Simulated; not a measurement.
## MoPd: what symmetry allows forces and stress to be

```
Mo Pd
1.0
     2.79390    0.00000    0.00000
    -1.39695    2.41958    0.00000
     0.00000    0.00000    4.56637
Mo Pd
1 1
Direct
  0.66667 0.33333 0.50000
  0.46755 0.66667 0.00000
```

All numbers below come from DFT PBE, scalar-relativistic, plane waves, PAW.

Settings: cutoff 420 eV, Γ-centred mesh 15×15×8 on the computed 2-atom cell, Gaussian smearing of 0.10 eV; no spin polarisation.

This distorted cell has space group Pm, with 2 operations.

Without a calculation: in which directions can each atom feel a force?

A force must be left unchanged by every operation that keeps its atom in place, so it lies in the space that those operations leave fixed. Atoms that the group maps onto each other feel forces of one size.
```json
{"atom": "Mo1", "site symmetry": "m", "operations at the site": "2", "equivalent to atom": "1", "allowed force (Cartesian)": "in the plane normal to (0.00, 0.00, 1.00)"}
{"atom": "Pd2", "site symmetry": "m", "operations at the site": "2", "equivalent to atom": "2", "allowed force (Cartesian)": "in the plane normal to (0.00, 0.00, 1.00)"}
```

That leaves 4 independent force components of 6, tied by 2 conditions that the forces sum to zero, so 2 remain. A relaxation in this cell that keeps the symmetry moves the atoms in these directions alone.

And the stress tensor?

It must be invariant under the point group, which leaves 4 independent components: yz, xz vanish.

Do the computed values obey this?

Yes. Forces (eV/Å):
```
Mo1  1.064  0.000  0.000
Pd2 -1.064  0.000  0.000
```

Stress (GPa, compression positive, xx yy zz yz xz xy): -1.72 -1.18 6.81 0.00 0.00 -5.07. The program imposes the same operations on density, forces and stress, so this confirms the analysis and is no independent test of the calculation.

The PBE single point behind this (2 atoms in its input) needed 72 s of wall time on one thread (processor not recorded). Launch command: `dft run input.yaml --threads 1 --pin off --max-ram 1331MiB --backend cpu --events-out ev --progress --plain --runs-dir out`. The program was a development build.
